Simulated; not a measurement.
Crystal: CuO.

```xyz
8
Lattice="-2.3418 1.7113 0.0000 0.8500 0.0000 -5.0579 -2.3418 -5.1339 0.0000" Properties=species:S:1:pos:R:3 pbc="T T T"
Cu   -1.1500   -0.8247   -0.0030
Cu   -3.4919   -2.5360   -0.0030
Cu   -3.0669   -0.8247   -2.5320
Cu   -3.0669   -4.2473   -2.5320
O    -1.6834   -0.2483   -3.7964
O    -1.6834   -3.6709   -3.7964
O    -2.1084    0.3103   -1.2675
O    -2.2756   -3.3602   -1.2432
```

The cell isn't the ideal one: atom 8 moved 0.30 Å.

| Quantity | Value |
| --- | --- |
| Program | unnamed code |
| Task | relaxation of cell and atoms |
| Functional | LDA |
| Potentials or basis | built-in PAW |
| Cutoff | 420 eV (not typed: the program's choice for these potentials) |
| k mesh | 9 × 5 × 5 |
| Occupations | fermi-dirac, width 0.05 eV |
| Spin | no spin polarisation |

At the start: volume 10.13 Å³/atom.

Problem. How do energy, volume and symmetry change on relaxing?

Solution. It ends after 26 steps and the volume is 10.27 Å³/atom (+1.3 %); space group P4_2/mmc (No. 131, to 0.05 Å).

The path:
```tsv
step	energy change (eV)	largest force (eV/Å)	volume (Å³)
1	0.0000	2.3178	81.08
2	-0.2466	1.6759	79.88
3	-0.4735	0.9894	78.97
4	-0.5474	0.0165	80.25
5	-0.5545	0.0320	80.77
6	-0.5545	0.0166	80.81
7	-0.5546	0.0045	80.79
8	-0.6018	0.0048	80.79
9	-0.6273	0.0112	81.66
10	-0.6268	0.0561	81.88
11	-0.6283	0.0080	81.68
12	-0.6278	0.0019	81.79
13	-0.6278	0.0008	81.79
14	-0.6473	0.0017	81.79
15	-0.6478	0.0778	82.15
16	-0.6524	0.0151	82.05
17	-0.6523	0.0058	82.09
18	-0.6523	0.0008	82.09
19	-0.6567	0.0008	82.09
20	-0.6580	0.0035	82.04
21	-0.6580	0.0026	82.04
22	-0.6576	0.0074	82.12
23	-0.6575	0.0013	82.14
24	-0.6583	0.0013	82.14
25	-0.6584	0.0017	82.16
26	-0.6584	0.0017	82.16
```

Final structure:
```
Cu O
1.0
    -2.01706    2.01344   -0.15762
     0.39155   -0.00024   -5.02477
    -2.01834   -6.04206   -0.15816
Cu O
4 4
Direct
  0.24994 0.00000 0.25000
  0.75006 0.00000 0.75000
  0.00000 0.50000 0.50000
  0.50000 0.50000 0.00000
  0.74994 0.74970 0.24993
  0.25007 0.74970 0.74993
  0.74993 0.25030 0.25007
  0.25006 0.25030 0.75007
```

Caveat: the plane-wave basis is chosen anew once the cell has moved, so the energies of steps on either side of that aren't comparable; the pressure holds a Pulay correction of +0.9 GPa for the finite cutoff; the run has no spin polarisation; the PAW data sets come from PBE, with cores solved anew for the run's functional, which leaves a small shift of forces and pressure.

Time and hardware: a run of the LDA cell relaxation behind this (8 atoms in its input) took 12 min on 4 threads of Arm Neoverse N1, with a peak memory of 0.73 GiB. Command: `dft run input.yaml --threads 4 --pin off --max-ram 11264MiB --backend cpu --events-out ev --progress --plain --runs-dir out`. The host was shared, so the time is rough. The program was a development build.
